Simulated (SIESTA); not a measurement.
SiO2:

```
Si O
1.0
     4.23317    0.00000    0.00000
     0.00000    4.23317    0.00000
     0.00000    0.00000    2.69349
Si O
2 4
Direct
  0.00000 0.00000 0.00000
  0.50000 0.50000 0.50000
  0.80684 0.19316 0.50000
  0.30684 0.30684 0.00000
  0.19316 0.80684 0.50000
  0.69316 0.69316 0.00000
```

The cell comes from a database or a generator and needn't be the stable form of this composition.

Base run:

- Program: SIESTA 5.4.2
- Functional: PBE
- Potentials or basis: PseudoDojo 0.4 standard (PBE files)
- Basis: DZP (energy shift 0.003 Ry)
- Grid cutoff: 800 Ry
- Energy shift: 0.003 Ry
- k mesh: 6 × 6 × 10
- Occupations: fermi-dirac, width 0.05 eV
- Spin: no spin polarisation

Its results: band gap on the k mesh 4.94 eV, direct; pressure 2.4 GPa; largest force 0.043 eV/Å.

Q: The run is repeated on the same cell with these changes: functional from PBE to LDA; potentials or basis from PseudoDojo 0.4 standard (PBE files) to PseudoDojo 0.4 standard (LDA files). What comes out?

A: Band gap on the k mesh 4.95 eV, direct; pressure -12.4 GPa; largest force 0.114 eV/Å.

Caveats: the basis of atomic orbitals isn't converged, which shifts pressures, moduli and gaps.

Wall times with 6 atoms in the input: PBE single point, 2.3 min on one thread of Arm Neoverse V2; LDA band structure, 2.5 min on one thread of Arm Neoverse V1. Launch command of the longer: `siesta < SiO2.fdf > SiO2.out 2>&1`. This isn't a like-for-like benchmark. The hosts were shared with other jobs, which can slow a run.
